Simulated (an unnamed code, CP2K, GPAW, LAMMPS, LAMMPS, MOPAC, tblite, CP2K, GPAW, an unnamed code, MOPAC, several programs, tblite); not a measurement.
# HgS (Metacinnabar): cheap methods against density-functional theory

Aim: run HgS (Metacinnabar) through methods of unlike cost and see what each gets.

Computed with LAMMPS, MOPAC, tblite, CP2K, GPAW, the unnamed code (versions at each run) (no spin polarisation, static lattice; gaps from single points on the cell relaxed beforehand with r²SCAN, unless a step's input says otherwise).

### Step 1. The structure to begin with

Symmetry: F-43m, No. 216, cubic system. Conventional cell: a = 5.930 Å, b = 5.930 Å, c = 5.930 Å, α = 90.00°, β = 90.00°, γ = 90.00°. Hg (site symmetry -43m) has 4 S at 2.57 Å as nearest neighbours. S (site symmetry -43m) has 4 Hg at 2.57 Å as nearest neighbours.

Coordinates:

```cif
data_structure
_symmetry_space_group_name_H-M 'F-43m'
_symmetry_Int_Tables_number 216
_cell_length_a 5.9304
_cell_length_b 5.9304
_cell_length_c 5.9304
_cell_angle_alpha 90.000
_cell_angle_beta 90.000
_cell_angle_gamma 90.000
_cell_volume 208.57
loop_
_atom_site_label
_atom_site_type_symbol
_atom_site_symmetry_multiplicity
_atom_site_Wyckoff_symbol
_atom_site_fract_x
_atom_site_fract_y
_atom_site_fract_z
_atom_site_occupancy
Hg1 Hg 4 a 0.00000 0.00000 0.00000 1
S1 S 4 d 0.25000 0.25000 0.75000 1
```

### Step 2. CdTeZnSeHgS0.sw (force field, LAMMPS 22 Jul 2025 update 4)

A classical potential has no electrons, so it gives no gap; it was fitted to a limited set of data, and other properties can be far off.

Contents of data.lmp:

```
crystal

2 atoms
2 atom types

0.0 4.19340787 xlo xhi
0.0 3.63159775 ylo yhi
0.0 3.42390319 zlo zhi
2.09670394 2.09670394 1.21053258 xy xz yz

Masses

1 200.5920
2 32.0600

Atoms

1 1 4.19340787 0.00000000 0.00000000
2 2 2.09670394 1.21053258 0.85597580
```

Contents of in.lmp:

```
units metal
boundary p p p
atom_style atomic
read_data data.lmp
pair_style sw
pair_coeff * * CdTeZnSeHgS0.sw Hg S
thermo_style custom step pe press pxx pyy pzz pyz pxz pxy vol fmax
thermo_modify format float %.8f
dump 1 all custom 1 dump.lmp id type x y z fx fy fz
dump_modify 1 sort id format float %.8f
run 0
```

On the command line:

```
$ lmp -in in.lmp -log none -nocite
```

What it wrote:

```text
using 1 OpenMP thread(s) per MPI task
Reading data file ...
  triclinic box = (0 0 0) to (4.1934079 3.6315978 3.4239032) with tilt (2.0967039 2.0967039 1.2105326)
WARNING: Triclinic box skew is large. LAMMPS will run inefficiently. (src/src/domain.cpp:221)
  1 by 1 by 1 MPI processor grid
  reading atoms ...
  2 atoms
  read_data CPU = 0.001 seconds
WARNING: No fixes with time integration, atoms won't move
Neighbor list info ...
  max neighbors/atom: 2000, page size: 100000
  master list distance cutoff = 6.1462806
  ghost atom cutoff = 6.1462806
  binsize = 3.0731403, bins = 3 2 2
  1 neighbor lists, perpetual/occasional/extra = 1 0 0
  (1) pair sw, perpetual
      attributes: full, newton on
      pair build: full/bin/atomonly
      stencil: full/bin/3d
      bin: standard
Setting up Verlet run ...
  Unit style    : metal
  Current step  : 0
  Time step     : 0.001
Per MPI rank memory allocation (min/avg/max) = 3.083 | 3.083 | 3.083 Mbytes
   Step         PotEng         Press           Pxx            Pyy            Pzz            Pyz            Pxz            Pxy           Volume          Fmax
         0  -3.99361102 -23815.46491496 -23815.46376034 -23815.46744678 -23815.46353775 0.00126303 -0.00118916 -0.00168173 52.14183619 0.00000005
Loop time of 1.955e-06 on 1 procs for 0 steps with 2 atoms

51.2% CPU use with 1 MPI tasks x 1 OpenMP threads

MPI task timing breakdown:
Section |  min time  |  avg time  |  max time  |%varavg| %total
---------------------------------------------------------------
Pair    | 0          | 0          | 0          |   0.0 |  0.00
Neigh   | 0          | 0          | 0          |   0.0 |  0.00
Comm    | 0          | 0          | 0          |   0.0 |  0.00
Output  | 0          | 0          | 0          |   0.0 |  0.00
Modify  | 0          | 0          | 0          |   0.0 |  0.00
Other   |            | 1.955e-06  |            |       |100.00

Nlocal:              2 ave           2 max           2 min
Histogram: 1 0 0 0 0 0 0 0 0 0
Nghost:            187 ave         187 max         187 min
Histogram: 1 0 0 0 0 0 0 0 0 0
Neighs:              0 ave           0 max           0 min
Histogram: 1 0 0 0 0 0 0 0 0 0
FullNghs:           68 ave          68 max          68 min
Histogram: 1 0 0 0 0 0 0 0 0 0

Total # of neighbors = 68
Ave neighs/atom = 34
Neighbor list builds = 0
Dangerous builds = 0
```

Wall time 0.19 s (1 thread of Arm Neoverse V1, shared host); peak memory 0.029 GiB.

Pressure -2.4 GPa.

### Step 3. CdTeZnSeHgS0.sw: relaxing cell and atoms

data.lmp is that of step 2.

Contents of in.lmp:

```
units metal
boundary p p p
atom_style atomic
read_data data.lmp
pair_style sw
pair_coeff * * CdTeZnSeHgS0.sw Hg S
thermo_style custom step pe press pxx pyy pzz pyz pxz pxy vol fmax
thermo_modify format float %.8f
dump 1 all custom 10 dump.lmp id type x y z fx fy fz
dump_modify 1 sort id format float %.8f
thermo 10
fix 1 all box/relax tri 0.0 vmax 0.001
min_style cg
minimize 0.0 1.0e-6 400 4000
minimize 0.0 1.0e-6 400 4000
unfix 1
undump 1
write_dump all custom end.lmp id type x y z modify sort id format float %.8f
run 0
```

On the command line:

```
$ lmp -in in.lmp -log none -nocite
```

What it wrote:

```text
using 1 OpenMP thread(s) per MPI task
Reading data file ...
  triclinic box = (0 0 0) to (4.1934079 3.6315978 3.4239032) with tilt (2.0967039 2.0967039 1.2105326)
WARNING: Triclinic box skew is large. LAMMPS will run inefficiently. (src/src/domain.cpp:221)
  1 by 1 by 1 MPI processor grid
  reading atoms ...
  2 atoms
  read_data CPU = 0.001 seconds
Neighbor list info ...
  max neighbors/atom: 2000, page size: 100000
  master list distance cutoff = 6.1462806
  ghost atom cutoff = 6.1462806
  binsize = 3.0731403, bins = 3 2 2
  1 neighbor lists, perpetual/occasional/extra = 1 0 0
  (1) pair sw, perpetual
      attributes: full, newton on
      pair build: full/bin/atomonly
      stencil: full/bin/3d
      bin: standard
Setting up cg style minimization ...
  Unit style    : metal
  Current step  : 0
WARNING: Energy due to 6 extra global DOFs will be included in minimizer energies
 (src/src/min.cpp:222)
Per MPI rank memory allocation (min/avg/max) = 4.208 | 4.208 | 4.208 Mbytes
   Step         PotEng         Press           Pxx            Pyy            Pzz            Pyz            Pxz            Pxy           Volume          Fmax
         0  -3.99361102 -23815.46491496 -23815.46376034 -23815.46744678 -23815.46353775 0.00126303 -0.00118916 -0.00168173 52.14183619 0.00000005
        10  -4.00715526 -4994.25622298 -5346.62629279 -4640.21998966 -4995.92238647 -832.40436255 -1842.16215154 -2499.71372295 50.62805369 0.04719249
        20  -4.00799263 4.70034622 2.15613467 7.36641230 4.57849171 7.87058052 -10.64969362 -14.73598398 50.25569042 0.00061043
        30  -4.00799268 -0.00735468 -0.10851459 0.09118779 -0.00473724 -0.25762397 -0.04988530 0.00173988 50.25603545 0.00001457
        36  -4.00799268 -0.00008030 -0.00339043 0.00322245 -0.00007292 0.00326006 0.01003797 0.01137832 50.25603491 0.00000019
Loop time of 0.00087999 on 1 procs for 36 steps with 2 atoms

0.0% CPU use with 1 MPI tasks x 1 OpenMP threads

Minimization stats:
  Stopping criterion = force tolerance
  Energy initial, next-to-last, final =
     -3.99361101858359  -4.00799267982718   -4.0079926798272
  Force two-norm initial, final = 1.3424424 6.5803244e-07
  Force max component initial, final = 0.77505955 4.1721341e-07
  Final line search alpha, max atom move = 1 4.1721341e-07
  Iterations, force evaluations = 36 57

MPI task timing breakdown:
Section |  min time  |  avg time  |  max time  |%varavg| %total
---------------------------------------------------------------
Pair    | 0.00042311 | 0.00042311 | 0.00042311 |   0.0 | 48.08
Neigh   | 0          | 0          | 0          |   0.0 |  0.00
Comm    | 4.6329e-05 | 4.6329e-05 | 4.6329e-05 |   0.0 |  5.26
Output  | 8.8597e-05 | 8.8597e-05 | 8.8597e-05 |   0.0 | 10.07
Modify  | 0          | 0          | 0          |   0.0 |  0.00
Other   |            | 0.000322   |            |       | 36.59

Nlocal:              2 ave           2 max           2 min
Histogram: 1 0 0 0 0 0 0 0 0 0
Nghost:            187 ave         187 max         187 min
Histogram: 1 0 0 0 0 0 0 0 0 0
Neighs:              0 ave           0 max           0 min
Histogram: 1 0 0 0 0 0 0 0 0 0
FullNghs:           68 ave          68 max          68 min
Histogram: 1 0 0 0 0 0 0 0 0 0

Total # of neighbors = 68
Ave neighs/atom = 34
Neighbor list builds = 0
Dangerous builds = 0
Setting up cg style minimization ...
  Unit style    : metal
  Current step  : 36
WARNING: Energy due to 6 extra global DOFs will be included in minimizer energies
 (src/src/min.cpp:222)
Per MPI rank memory allocation (min/avg/max) = 5.459 | 5.459 | 5.459 Mbytes
   Step         PotEng         Press           Pxx            Pyy            Pzz            Pyz            Pxz            Pxy           Volume          Fmax
        36  -4.00799268 -0.00008030 -0.00339043 0.00322245 -0.00007292 0.00326006 0.01003797 0.01137832 50.25603491 0.00000019
        37  -4.00799268 0.00012864 -0.00462122 0.00486838 0.00013877 0.00058979 -0.00044873 -0.00378781 50.25603490 0.00000033
Loop time of 7.2166e-05 on 1 procs for 1 steps with 2 atoms

40.2% CPU use with 1 MPI tasks x 1 OpenMP threads

Minimization stats:
  Stopping criterion = force tolerance
  Energy initial, next-to-last, final =
      -4.0079926798272   -4.0079926798272  -4.00799267982721
  Force two-norm initial, final = 6.5135166e-07 5.4359923e-07
  Force max component initial, final = 4.1212177e-07 3.3410657e-07
  Final line search alpha, max atom move = 1 3.3410657e-07
  Iterations, force evaluations = 1 2

MPI task timing breakdown:
Section |  min time  |  avg time  |  max time  |%varavg| %total
---------------------------------------------------------------
Pair    | 2.5677e-05 | 2.5677e-05 | 2.5677e-05 |   0.0 | 35.58
Neigh   | 0          | 0          | 0          |   0.0 |  0.00
Comm    | 2.688e-06  | 2.688e-06  | 2.688e-06  |   0.0 |  3.72
Output  | 0          | 0          | 0          |   0.0 |  0.00
Modify  | 0          | 0          | 0          |   0.0 |  0.00
Other   |            | 4.38e-05   |            |       | 60.69

Nlocal:              2 ave           2 max           2 min
Histogram: 1 0 0 0 0 0 0 0 0 0
Nghost:            187 ave         187 max         187 min
Histogram: 1 0 0 0 0 0 0 0 0 0
Neighs:              0 ave           0 max           0 min
Histogram: 1 0 0 0 0 0 0 0 0 0
FullNghs:           68 ave          68 max          68 min
Histogram: 1 0 0 0 0 0 0 0 0 0

Total # of neighbors = 68
Ave neighs/atom = 34
Neighbor list builds = 0
Dangerous builds = 0
WARNING: No fixes with time integration, atoms won't move
Setting up Verlet run ...
  Unit style    : metal
  Current step  : 37
  Time step     : 0.001
Per MPI rank memory allocation (min/avg/max) = 3.083 | 3.083 | 3.083 Mbytes
   Step         PotEng         Press           Pxx            Pyy            Pzz            Pyz            Pxz            Pxy           Volume          Fmax
        37  -4.00799268 0.00012864 -0.00462122 0.00486838 0.00013877 0.00058979 -0.00044873 -0.00378781 50.25603490 0.00000033
Loop time of 1.378e-06 on 1 procs for 0 steps with 2 atoms

0.0% CPU use with 1 MPI tasks x 1 OpenMP threads

MPI task timing breakdown:
Section |  min time  |  avg time  |  max time  |%varavg| %total
---------------------------------------------------------------
Pair    | 0          | 0          | 0          |   0.0 |  0.00
Neigh   | 0          | 0          | 0          |   0.0 |  0.00
Comm    | 0          | 0          | 0          |   0.0 |  0.00
Output  | 0          | 0          | 0          |   0.0 |  0.00
Modify  | 0          | 0          | 0          |   0.0 |  0.00
Other   |            | 1.378e-06  |            |       |100.00

Nlocal:              2 ave           2 max           2 min
Histogram: 1 0 0 0 0 0 0 0 0 0
Nghost:            187 ave         187 max         187 min
Histogram: 1 0 0 0 0 0 0 0 0 0
Neighs:              0 ave           0 max           0 min
Histogram: 1 0 0 0 0 0 0 0 0 0
FullNghs:           68 ave          68 max          68 min
Histogram: 1 0 0 0 0 0 0 0 0 0

Total # of neighbors = 68
Ave neighs/atom = 34
Neighbor list builds = 0
Dangerous builds = 0
```

It took 0.12 s on 1 thread of Arm Neoverse V1, shared host; peak memory 0.03 GiB.

The volume goes from 26.07 to 25.13 Å³ an atom.

Further single points at scaled volumes (its own cell, shape and fractional coordinates held; logs not shown):

```
volume (Å³/atom)  energy (meV/atom, from the lowest)
           23.62                                21.1
           24.37                                 5.0
           25.13                                 0.0
           25.88                                 4.6
           26.64                                17.8
```

A third-order Birch-Murnaghan fit gives V₀ = 25.13 Å³ an atom and B₀ = 69 GPa, with shape and fractional coordinates held.

### Step 4. PM6 (semi-empirical, MOPAC 23.2.5)

The gap of PM6 and PM7 is a difference of Hartree-Fock-like orbital energies, with no screening; it often comes out too large, and it hangs on the parameters.

Contents of run.mop:

```
PM6 1SCF GRADIENTS AUX(PRECISION=6) THREADS=1
crystal as a cluster of 2x2x2 conventional cells

Hg 8.895561 1 0.000000 1 -8.895561 1
S 10.378155 1 1.482594 1 -7.412968 1
Hg 2.965187 1 0.000000 1 -8.895561 1
S 4.447781 1 1.482594 1 -7.412968 1
Hg 5.930374 1 2.965187 1 -8.895561 1
S 7.412968 1 4.447781 1 -7.412968 1
Hg 8.895561 1 5.930374 1 -8.895561 1
S 10.378155 1 7.412968 1 -7.412968 1
Hg 5.930374 1 0.000000 1 -5.930374 1
S 7.412968 1 1.482594 1 -4.447781 1
Hg 8.895561 1 2.965187 1 -5.930374 1
S 10.378155 1 4.447781 1 -4.447781 1
Hg 8.895561 1 0.000000 1 -2.965187 1
S 10.378155 1 1.482594 1 -1.482594 1
Hg 0.000000 1 2.965187 1 -8.895561 1
S 1.482594 1 4.447781 1 -7.412968 1
Hg 2.965187 1 5.930374 1 -8.895561 1
S 4.447781 1 7.412968 1 -7.412968 1
Hg 5.930374 1 8.895561 1 -8.895561 1
S 7.412968 1 10.378155 1 -7.412968 1
Hg 0.000000 1 0.000000 1 -5.930374 1
S 1.482594 1 1.482594 1 -4.447781 1
Hg 2.965187 1 2.965187 1 -5.930374 1
S 4.447781 1 4.447781 1 -4.447781 1
Hg 5.930374 1 5.930374 1 -5.930374 1
S 7.412968 1 7.412968 1 -4.447781 1
Hg 8.895561 1 8.895561 1 -5.930374 1
S 10.378155 1 10.378155 1 -4.447781 1
Hg 2.965187 1 0.000000 1 -2.965187 1
S 4.447781 1 1.482594 1 -1.482594 1
Hg 5.930374 1 2.965187 1 -2.965187 1
S 7.412968 1 4.447781 1 -1.482594 1
Hg 8.895561 1 5.930374 1 -2.965187 1
S 10.378155 1 7.412968 1 -1.482594 1
Hg 5.930374 1 0.000000 1 0.000000 1
S 7.412968 1 1.482594 1 -10.378155 1
Hg 8.895561 1 2.965187 1 0.000000 1
S 10.378155 1 4.447781 1 -10.378155 1
Hg 0.000000 1 8.895561 1 -8.895561 1
S 1.482594 1 10.378155 1 -7.412968 1
Hg 0.000000 1 5.930374 1 -5.930374 1
S 1.482594 1 7.412968 1 -4.447781 1
Hg 2.965187 1 8.895561 1 -5.930374 1
S 4.447781 1 10.378155 1 -4.447781 1
Hg 0.000000 1 2.965187 1 -2.965187 1
S 1.482594 1 4.447781 1 -1.482594 1
Hg 2.965187 1 5.930374 1 -2.965187 1
S 4.447781 1 7.412968 1 -1.482594 1
Hg 5.930374 1 8.895561 1 -2.965187 1
S 7.412968 1 10.378155 1 -1.482594 1
Hg 0.000000 1 0.000000 1 0.000000 1
S 1.482594 1 1.482594 1 -10.378155 1
Hg 2.965187 1 2.965187 1 0.000000 1
S 4.447781 1 4.447781 1 -10.378155 1
Hg 5.930374 1 5.930374 1 0.000000 1
S 7.412968 1 7.412968 1 -10.378155 1
Hg 8.895561 1 8.895561 1 0.000000 1
S 10.378155 1 10.378155 1 -10.378155 1
Hg 0.000000 1 8.895561 1 -2.965187 1
S 1.482594 1 10.378155 1 -1.482594 1
Hg 0.000000 1 5.930374 1 0.000000 1
S 1.482594 1 7.412968 1 -10.378155 1
Hg 2.965187 1 8.895561 1 0.000000 1
S 4.447781 1 10.378155 1 -10.378155 1
Tv 11.860749 1 0.000000 1 0.000000 1
Tv 0.000000 1 0.000000 1 -11.860749 1
Tv 0.000000 1 11.860749 1 0.000000 1
```

On the command line:

```
$ mopac run.mop
```

What it wrote (excerpt; [...] marks lines left out):

```text
[...]
           Empirical Formula: Hg32 S32  =    64 atoms
[...]
     SCF FIELD WAS ACHIEVED
[...]
                                                       MOPAC v23.2.5 Linux
          FINAL HEAT OF FORMATION =      -1496.92597 KCAL/MOL =   -6263.13826 KJ/MOL
          H.o.F. per unit cell    =        -46.77894 KCAL, for 32 unit cells, unit cell = Hg1 S1
          GRADIENT NORM           =        482.01443          =       60.25180 PER ATOM
          IONIZATION POTENTIAL    =          7.893915 EV
          HOMO LUMO ENERGIES (EV) =         -7.894 -2.350
          NO. OF FILLED LEVELS    =        128
          MOLECULAR WEIGHT        =       7444.8000         POINT GROUP:  C3v
          VOLUME OF UNIT CELL     =       1668.539 CUBIC ANGSTROMS
          DENSITY                 =          7.409 GRAMS/CC
                              A   =         11.861 ANGSTROMS
                              B   =         11.861 ANGSTROMS
                              C   =         11.861 ANGSTROMS
[...]
 * JOB ENDED NORMALLY *
[...]
```

Gap 5.54 eV. The 64 atoms of the cluster fold only a few k-points onto the zone centre, so gap and energy may not be converged in the cluster's size.

### Step 5. PM7 (semi-empirical, MOPAC 23.2.5)

Contents of run.mop:

```
PM7 1SCF GRADIENTS AUX(PRECISION=6) THREADS=1
crystal as a cluster of 2x2x2 conventional cells

Hg 8.895561 1 0.000000 1 -8.895561 1
S 10.378155 1 1.482594 1 -7.412968 1
Hg 2.965187 1 0.000000 1 -8.895561 1
S 4.447781 1 1.482594 1 -7.412968 1
Hg 5.930374 1 2.965187 1 -8.895561 1
S 7.412968 1 4.447781 1 -7.412968 1
Hg 8.895561 1 5.930374 1 -8.895561 1
S 10.378155 1 7.412968 1 -7.412968 1
Hg 5.930374 1 0.000000 1 -5.930374 1
S 7.412968 1 1.482594 1 -4.447781 1
Hg 8.895561 1 2.965187 1 -5.930374 1
S 10.378155 1 4.447781 1 -4.447781 1
Hg 8.895561 1 0.000000 1 -2.965187 1
S 10.378155 1 1.482594 1 -1.482594 1
Hg 0.000000 1 2.965187 1 -8.895561 1
S 1.482594 1 4.447781 1 -7.412968 1
Hg 2.965187 1 5.930374 1 -8.895561 1
S 4.447781 1 7.412968 1 -7.412968 1
Hg 5.930374 1 8.895561 1 -8.895561 1
S 7.412968 1 10.378155 1 -7.412968 1
Hg 0.000000 1 0.000000 1 -5.930374 1
S 1.482594 1 1.482594 1 -4.447781 1
Hg 2.965187 1 2.965187 1 -5.930374 1
S 4.447781 1 4.447781 1 -4.447781 1
Hg 5.930374 1 5.930374 1 -5.930374 1
S 7.412968 1 7.412968 1 -4.447781 1
Hg 8.895561 1 8.895561 1 -5.930374 1
S 10.378155 1 10.378155 1 -4.447781 1
Hg 2.965187 1 0.000000 1 -2.965187 1
S 4.447781 1 1.482594 1 -1.482594 1
Hg 5.930374 1 2.965187 1 -2.965187 1
S 7.412968 1 4.447781 1 -1.482594 1
Hg 8.895561 1 5.930374 1 -2.965187 1
S 10.378155 1 7.412968 1 -1.482594 1
Hg 5.930374 1 0.000000 1 0.000000 1
S 7.412968 1 1.482594 1 -10.378155 1
Hg 8.895561 1 2.965187 1 0.000000 1
S 10.378155 1 4.447781 1 -10.378155 1
Hg 0.000000 1 8.895561 1 -8.895561 1
S 1.482594 1 10.378155 1 -7.412968 1
Hg 0.000000 1 5.930374 1 -5.930374 1
S 1.482594 1 7.412968 1 -4.447781 1
Hg 2.965187 1 8.895561 1 -5.930374 1
S 4.447781 1 10.378155 1 -4.447781 1
Hg 0.000000 1 2.965187 1 -2.965187 1
S 1.482594 1 4.447781 1 -1.482594 1
Hg 2.965187 1 5.930374 1 -2.965187 1
S 4.447781 1 7.412968 1 -1.482594 1
Hg 5.930374 1 8.895561 1 -2.965187 1
S 7.412968 1 10.378155 1 -1.482594 1
Hg 0.000000 1 0.000000 1 0.000000 1
S 1.482594 1 1.482594 1 -10.378155 1
Hg 2.965187 1 2.965187 1 0.000000 1
S 4.447781 1 4.447781 1 -10.378155 1
Hg 5.930374 1 5.930374 1 0.000000 1
S 7.412968 1 7.412968 1 -10.378155 1
Hg 8.895561 1 8.895561 1 0.000000 1
S 10.378155 1 10.378155 1 -10.378155 1
Hg 0.000000 1 8.895561 1 -2.965187 1
S 1.482594 1 10.378155 1 -1.482594 1
Hg 0.000000 1 5.930374 1 0.000000 1
S 1.482594 1 7.412968 1 -10.378155 1
Hg 2.965187 1 8.895561 1 0.000000 1
S 4.447781 1 10.378155 1 -10.378155 1
Tv 11.860749 1 0.000000 1 0.000000 1
Tv 0.000000 1 0.000000 1 -11.860749 1
Tv 0.000000 1 11.860749 1 0.000000 1
```

On the command line:

```
$ mopac run.mop
```

What it wrote (excerpt; [...] marks lines left out):

```text
[...]
           Empirical Formula: Hg32 S32  =    64 atoms
[...]
     SCF FIELD WAS ACHIEVED
[...]
                                                       MOPAC v23.2.5 Linux
          FINAL HEAT OF FORMATION =       -219.51795 KCAL/MOL =    -918.46310 KJ/MOL
          H.o.F. per unit cell    =         -6.85994 KCAL, for 32 unit cells, unit cell = Hg1 S1
          GRADIENT NORM           =        302.07805          =       37.75976 PER ATOM
          IONIZATION POTENTIAL    =          8.828115 EV
          HOMO LUMO ENERGIES (EV) =         -8.828 -3.636
          NO. OF FILLED LEVELS    =        128
          MOLECULAR WEIGHT        =       7444.8000         POINT GROUP:  C3v
          VOLUME OF UNIT CELL     =       1668.539 CUBIC ANGSTROMS
          DENSITY                 =          7.409 GRAMS/CC
                              A   =         11.861 ANGSTROMS
                              B   =         11.861 ANGSTROMS
                              C   =         11.861 ANGSTROMS
[...]
 * JOB ENDED NORMALLY *
[...]
```

Gap 5.19 eV. The 64 atoms of the cluster fold only a few k-points onto the zone centre, so gap and energy may not be converged in the cluster's size.

Further single points at scaled volumes (the reference cell, shape and fractional coordinates held; logs not shown):

```
volume (Å³/atom)  energy (meV/atom, from the lowest)
           22.94                                 0.0
           24.51                                29.6
           26.07                               100.1
           27.64                               199.5
           29.20                               318.8
```

The lowest point lies at the end of the range, so no fit is made.

(Continued in part 2 of 2.)
